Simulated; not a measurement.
Na₂Te: the gap under strain

Na₂Te, Fm-3m, a = 7.279 Å. The structure is a COD entry; whether it is the stable form wasn't checked. The program: r2SCAN, PAW, 500 eV, Γ-centred 6×6×4 mesh on 6 atoms, Gaussian smearing 0.02 eV; no spin polarisation. Series: equal strain along all axes, cell held, atoms fixed by symmetry; x is the strain in per cent. The gap is sought over the whole zone.

| x (%) | gap y (eV) |
| --- | --- |
| -4.5 | ? |
| -3.0 | 2.945 |
| -1.5 | 2.802 |
| 0.0 | 2.668 |
| 1.5 | 2.542 |
| 3.0 | 2.425 |
| 4.5 | 2.314 |

Task: Fit y = E0 + c1 x + c2 x² to the other rows, give the deformation potential for this strain, and predict the missing gap.

Result: Least squares on the rows shown. y = 2.6682 − 0.086752 x + 0.0018095 x². The deformation potential is 100 c1 = -8.68 eV per unit strain of each axis, or a third of that, -2.89 eV, as the usual dE_g/d ln V. At x = -4.5 the fit asked for gives 3.095 eV. The run gave 3.098 eV, so the fit is 0.003 eV too low, a small miss on the scale of the series.

Spin-orbit coupling is left out, which matters for the bands of heavy elements. Semilocal functionals give gaps under the measured ones; changes of the gap mostly carry over better.

Time and hardware: 14 of the runs behind this (inputs of 6 atoms) needed 20 to 97 s of wall time each (median 51 s), on one thread of Arm Neoverse V1 or Arm Neoverse V2. The hosts were shared, so the times are rough. The program was a development build.
